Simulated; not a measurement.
# NbRu: how the axes shrink under pressure

NbRu, P4/mmm, a = 3.025 Å, c = 3.382 Å. The structure is a COD entry; whether it is the stable form wasn't checked. The program: PBEsol, PAW, 420 eV, Γ-centred 14×14×12 mesh on 2 atoms, Gaussian smearing 0.10 eV; no spin polarisation. Cell and atoms are relaxed at each pressure, and no other structure is tried, so the rows at high pressure may lie past a change of phase. y = 100 ln(c/c0) with c0 = 3.3822 Å, so nearly a change in per cent. The pressures are the targets, met within 0.02 GPa.

```tsv
P (GPa)	y	100 ln(a/a0)
-3.0	0.42	0.39
0.0	0.00	0.00
3.0	-0.39	-0.38
8.0	-0.96	-0.99
15.0	-1.69	-1.78
30.0	?	?
60.0	-4.94	-5.87
```

Problem. Fit y = c1 P + c2 P² to the other rows, give the linear compressibility along c, and predict the missing y.

Solution. Least squares on the rows shown. y = −0.1247 P + 0.0007063 P². The linear compressibility along c is −c1/100 = 1.25 per TPa, against 1.26 along a from the same fit to the last column (its missing entry is -3.40): the crystal is about as stiff along both at low pressure. The runs next to zero pressure give 1.34 and 1.29, so a parabola over the whole range misstates the start. With a term in P³ added, the coefficient of P becomes -0.1330, 7 % more, which shows how far this figure hangs on the form. At P = 30.0 the fit asked for gives -3.11. The run gave -2.82, so the fit is 0.29 too low, 5.4 % of the span of the series, against an rms of 0.02 on the fitted rows. With a term in P³ added, a fit to the same known rows predicts -2.91, so most of the miss is curvature that the known rows already hold.

The mesh isn't the same in all rows (14×14×12, 14×14×14).

Cost: 7 of the runs behind this (inputs of 2 atoms) took 31 to 45 s of wall time each (median 37 s), on one thread of Arm Neoverse V1 or Arm Neoverse V2. For example: PBEsol cell relaxation, 37 s. Launch command of the longest: `dft run input.yaml --threads 1 --pin off --max-ram 2560MiB --backend cpu --events-out ev --progress --plain --runs-dir out`. The hosts were shared, and the program was a development build.
